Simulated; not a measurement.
Structure from Materials Project entry mp-22332 (possibly hypothetical), not relaxed further.

Input and log of a run on TaInS2: DFT, r2SCAN, all-electron LAPW, scalar-relativistic.

```yaml
crystal:
  lattice:
    - [3.3157507391, 0.0, 0.0]
    - [-1.6578753696, 2.8715243727, 0.0]
    - [0.0, 0.0, 8.83040617]
  atoms:
    - { symbol: Ta, position: [0.0, 0.0, 0.5] }
    - { symbol: In, position: [0.6666666667, 0.3333333333, 0.0] }
    - { symbol: S, position: [0.6666666667, 0.3333333333, 0.67589174] }
    - { symbol: S, position: [0.6666666667, 0.3333333333, 0.32410826] }
kpoints:
  mp_grid: { grid: [14, 14, 5] }
  band_path:
    path:
      - [0.0, 0.0, 0.0]
      - [0.5, 0.0, 0.0]
      - [0.3333333333, 0.3333333333, 0.0]
      - [0.0, 0.0, 0.0]
      - [0.0, 0.0, 0.5]
      - [0.5, 0.0, 0.5]
      - [0.3333333333, 0.3333333333, 0.5]
      - [0.0, 0.0, 0.5]
      - [0.5, 0.0, 0.5]
    npoints: 8
scf:
  occupations: { method: fermi_dirac, width: 0.05 }
hamiltonian:
  xc: r2scan
  pseudopotentials: { kind: all_electron, lapw: { basis_error: 0.001 } }
output:
  forces: true
  stress: true
  eigenvalues: true
  fatbands: true
  populations: true
  dos: { projected: true, de: 0.2, e_range: [-14, 8] }
```

Output:

```
Ta: projections on atomic orbitals take those of the free atom 1s2 2s2 2p6 3s2 3p6 3d10 4s2 4p6 4d10 4f14 5s2 5p6 5d3 6s2, of charge +0.00 (hamiltonian.pseudopotentials.projection_atoms)
In: projections on atomic orbitals take those of the free atom 1s2 2s2 2p6 3s2 3p6 3d10 4s2 4p6 4d10 5s2 5p1, of charge +0.00 (hamiltonian.pseudopotentials.projection_atoms)
S: projections on atomic orbitals take those of the free atom 1s2 2s2 2p6 3s2 3p4, of charge +0.00 (hamiltonian.pseudopotentials.projection_atoms)
LAPW: plane waves up to 8.428 Å⁻¹, error target 1.0e-3 eV per atom; small_component_spin mean_spin; S in spheres of 1.053 Å, 14 of its electrons in bands, Dirac shells []; In in spheres of 1.412 Å, 21 of its electrons in bands, Dirac shells []; Ta in spheres of 1.412 Å, 43 of its electrons in bands, Dirac shells []
Engine: dft
Pseudopotentials: kind: all_electron
Pseudopotential: Ta, LAPW, valence charge 43, Koelling and Harmon's equation, gaussian nucleus
Pseudopotential: In, LAPW, valence charge 21, Koelling and Harmon's equation, gaussian nucleus
Pseudopotential: S, LAPW, valence charge 14, Koelling and Harmon's equation, gaussian nucleus
Functional definition: r2SCAN
  parameter k0 = 0.174
  parameter k1 = 0.065
  parameter a1 = 4.9479
  exchange = r2scan_x(k0 = k0, k1 = k1, a1 = a1)
  correlation = r2scan_c
Crystal: 4 atoms, lattice volume = 84.077 Å³
Basis set: ecut = 270.6523756918025 eV, 881 PW (Γ), exchange–correlation at level 3
Bands: 56, of which v1, the nominal top of the filled ones, is band 46 counted from 1 (45 counted from 0)
Symmetry: 12 space group operations
Space group: P-6m2 (ITA 187), of the structure as read, at distance tolerance 4.4e-5 Å
k-points: 72 of 980 (time reversal used)
Non-local potential: Ta, projectors of the file, none
Non-local potential: In, projectors of the file, none
Non-local potential: S, projectors of the file, none
Initial density: superposition of atomic densities (chi_scale 0.1, normalization cell, long waves kept (reshape's long-wave potential 0.43 eV rms))
Initial wavefunctions: plane waves of lowest kinetic energy (no species holds an atomic orbital)
Functional: x = r2scan, c = r2scan; τ floored in thin density (d = 2e-4 eV/Å³)
iter 1 solved again at ethr=4.49e-3 eV; its pass at ethr=1.00e-1 eV (dr2=4.13e0 eV) is discarded
SCF iter   1: F=—  HF=-606421.726683 eV  |F-HF|=—  |Δ(HF+E_count)|=         —  Δρ=3.34e-2  dr2=4.13e0  dr2_τ=7.06e-1  ethr=4.49e-3  ⟨swp⟩=2.0  Hψ=26031  notcnv=0
preconditioner: auto → LDOS  [metal: Δε(μ)=0.074 eV  Ē_g=17.456 eV  σ=0.050 eV  W_gap=0.32  n_scr=36 (ndim 8)  ℏωp=26.9 eV  f_vac=0.083  D(μ)=0.73/eV (n_scr^D=2)  β→1.0]
SCF iter   2: F=—  HF=-606421.770325 eV  |F-HF|=—  |Δ(HF+E_count)|=   4.36e-2  Δρ=2.31e-2  dr2=2.61e0  dr2_τ=1.78e0  ethr=4.49e-3  ⟨swp⟩=3.1  Hψ=13229  notcnv=0
iter 3 solved again at ethr=2.36e-5 eV; its pass at ethr=2.84e-3 eV (dr2=2.17e-2 eV) is discarded
SCF iter   3: F=—  HF=-606421.264466 eV  |F-HF|=—  |Δ(HF+E_count)|=   5.06e-1  Δρ=4.59e-3  dr2=2.17e-2  dr2_τ=6.07e-1  ethr=2.36e-5  ⟨swp⟩=2.1  Hψ=20423  notcnv=0
SCF iter   4: F=—  HF=-606421.266331 eV  |F-HF|=—  |Δ(HF+E_count)|=         —  Δρ=1.27e-3  dr2=1.67e-3  dr2_τ=6.41e-1  ethr=2.36e-5  ⟨swp⟩=3.0  Hψ=12189  notcnv=0
the basis was enlarged: its passes take 6.1 MiB over the memory plan, 1 of 1 planned eigensolver slots
SCF iter   5: F=—  HF=-606421.256635 eV  |F-HF|=—  |Δ(HF+E_count)|=   9.70e-3  Δρ=5.76e-4  dr2=7.06e-4  dr2_τ=1.09e-3  ethr=1.82e-6  ⟨swp⟩=2.9  Hψ=11496  notcnv=0
SCF iter   6: F=—  HF=-606421.256909 eV  |F-HF|=—  |Δ(HF+E_count)|=   2.74e-4  Δρ=1.11e-4  dr2=1.11e-5  dr2_τ=1.47e-5  ethr=7.68e-7  ⟨swp⟩=3.0  Hψ=11719  notcnv=0
SCF iter   7: F=—  HF=-606421.256924 eV  |F-HF|=—  |Δ(HF+E_count)|=   1.49e-5  Δρ=3.16e-5  dr2=7.41e-7  dr2_τ=8.34e-6  ethr=1.21e-8  ⟨swp⟩=3.0  Hψ=11906  notcnv=0
SCF iter   8: F=—  HF=-606421.256925 eV  |F-HF|=—  |Δ(HF+E_count)|=   9.90e-7  Δρ=5.05e-6  dr2=2.48e-8  dr2_τ=2.64e-7  ethr=8.05e-10  ⟨swp⟩=3.0  Hψ=12253  notcnv=0
SCF iter   9: F=-606421.256925 eV  HF=-606421.256925 eV  |F-HF|=1.20e-8  |Δ(HF+E_count)|=   1.68e-8  Δρ=1.68e-6  dr2=3.64e-9  dr2_τ=9.03e-8  ethr=2.70e-11  ⟨swp⟩=3.0  Hψ=11984  notcnv=0
SCF 1 converged in 9 iterations: F = -606421.256925 eV  dr2 = 3.64e-9
NSCF: frozen V_eff on 65 k-points
SCF converged after 9 iterations
Free energy (F): -606421.256925 eV
Harris-Foulkes:  -606421.256925 eV  (|F-HF|=1.20e-8)
Internal energy: -606421.246914 eV  (E = F + TS)
E sigma→0 (E₀):  -606421.251920 eV
Entropy (-TS):   -0.010011 eV (-2.503 meV/atom)
Fermi energy:    12.899605 eV
--- Per-component energies (eV) ---
  E_band       = -7716.432377
  E_kinetic    = 663753.683411
  E_xc         = -14454.648629
  E_electrostatic = -1255720.281697  (all electrons and nuclei)
  E_smearing   = -0.010011  (= −TS)
  E_closure    = 0.000000  (closes the sum)
  Σ components = -606421.256925   (vs F -606421.256925, Δ=0.00e0)
  Basis errors (estimates in eV, not in F): energy 6.3e-4 per atom: plane waves 5.8e-4 (3.1e-4 summed), levels above the bands 9.1e-79, relativity 3.8e-7, radial functions 4.8e-5, core shells 1.4e-7; eigenvalues (radial functions only) 8.8e-6; not estimated: angular momenta, meshes, grids; target (lapw.basis_error) 1.0e-3; muffin-tin radii S 1.053 Å, In 1.412 Å, Ta 1.412 Å
--- Forces (eV/Å), atoms counted from 1 ---
  atom   1  Ta     0.00000000     0.00000000     0.00000000
  atom   2  In     0.00000000    -0.00000000     0.00000000
  atom   3  S      0.00000000     0.00000000     0.04305640
  atom   4  S     -0.00000000     0.00000000    -0.04305640
  max |Σ_I F_I| component: 1.50e-17 eV/Å
--- Stress (GPa, compression-positive) ---
       -0.310206       0.000000       0.000000
        0.000000      -0.310206       0.000000
        0.000000       0.000000       0.055853
  P = ⅓ Tr σ = -0.1882 GPa (-1.882 kbar)
--- Band table (eV; the first three rows and the last of 72) ---
  k-point 0: bands = ["-389.9102", "-389.9102", "-389.8941", "-208.0192", "-208.0192", "-208.0128", "-208.0128", "-207.9959", "-197.4827", "-197.4827", "-140.1783", "-140.1783", "-140.1698", "-140.1698", "-140.1698", "-140.1698", "-105.7927", "-63.3099", "-63.2907", "-63.2907", "-57.0194", "-22.9290", "-22.7698", "-22.7698", "-7.4164", "-7.3999", "-7.3999", "-7.3805", "-7.3794", "-7.3734", "-7.3734", "-2.7450", "-2.2295", "-2.2295", "-2.1801", "-2.0562", "-2.0562", "-1.0714", "4.4780", "7.5206", "9.0651", "9.8544", "9.8544", "10.9390", "10.9390", "13.8589", "15.9036", "15.9036", "15.9538", "15.9538", "16.3443", "17.8233", "20.7253", "22.8650", "22.8650", "23.5838"]
  k-point 1: bands = ["-389.9102", "-389.9102", "-389.8941", "-208.0192", "-208.0192", "-208.0128", "-208.0128", "-207.9959", "-197.4827", "-197.4827", "-140.1783", "-140.1783", "-140.1698", "-140.1698", "-140.1698", "-140.1698", "-105.7927", "-63.3099", "-63.2907", "-63.2907", "-57.0194", "-22.9290", "-22.7698", "-22.7698", "-7.4164", "-7.3999", "-7.3999", "-7.3805", "-7.3794", "-7.3734", "-7.3734", "-2.7046", "-2.2426", "-2.2295", "-2.2295", "-2.0562", "-2.0562", "-1.0550", "4.6430", "6.9025", "9.7862", "9.8557", "9.8557", "10.9363", "10.9363", "13.4737", "15.9116", "15.9116", "15.9515", "15.9515", "16.2837", "17.9517", "20.7386", "22.9013", "22.9013", "23.6394"]
  k-point 2: bands = ["-389.9102", "-389.9102", "-389.8941", "-208.0192", "-208.0192", "-208.0128", "-208.0128", "-207.9959", "-197.4827", "-197.4827", "-140.1783", "-140.1783", "-140.1698", "-140.1698", "-140.1698", "-140.1698", "-105.7927", "-63.3099", "-63.2907", "-63.2907", "-57.0194", "-22.9290", "-22.7698", "-22.7698", "-7.4163", "-7.3999", "-7.3999", "-7.3805", "-7.3794", "-7.3734", "-7.3734", "-2.6027", "-2.3782", "-2.2295", "-2.2295", "-2.0562", "-2.0562", "-1.0307", "5.0797", "6.0483", "9.8579", "9.8579", "10.9002", "10.9320", "10.9320", "12.6009", "15.9284", "15.9284", "15.9439", "15.9439", "16.2193", "18.1122", "20.7619", "22.9944", "22.9944", "23.3514"]
  k-point 71: bands = ["-389.9102", "-389.9102", "-389.8941", "-208.0192", "-208.0192", "-208.0128", "-208.0128", "-207.9959", "-197.4827", "-197.4827", "-140.1783", "-140.1783", "-140.1698", "-140.1698", "-140.1698", "-140.1698", "-105.7923", "-63.3092", "-63.2962", "-63.2952", "-57.0009", "-23.0383", "-22.9712", "-22.8519", "-7.4040", "-7.4036", "-7.3922", "-7.3902", "-7.3822", "-7.3800", "-7.3665", "-2.1918", "-2.1903", "-2.1640", "-2.1336", "-2.0681", "-0.5524", "-0.2865", "7.1151", "7.2410", "7.8754", "8.3655", "8.8226", "9.2056", "12.5598", "12.6645", "13.2324", "13.8691", "15.3312", "16.6782", "17.1647", "18.5416", "18.9546", "19.3217", "20.1024", "22.3664"]
--- Löwdin populations: 4 sites ---
  site symbol       q [e]
     0     Ta     72.5197
     1     In     48.8880
     2      S     16.1900
     3      S     16.1900
  spilling = 0.001379 (of n_electrons = 154.000000)
```

Timing: the run behind this (4 atoms in its input) took 4.1 min of wall time on one thread (processor not recorded). The program was a development build.
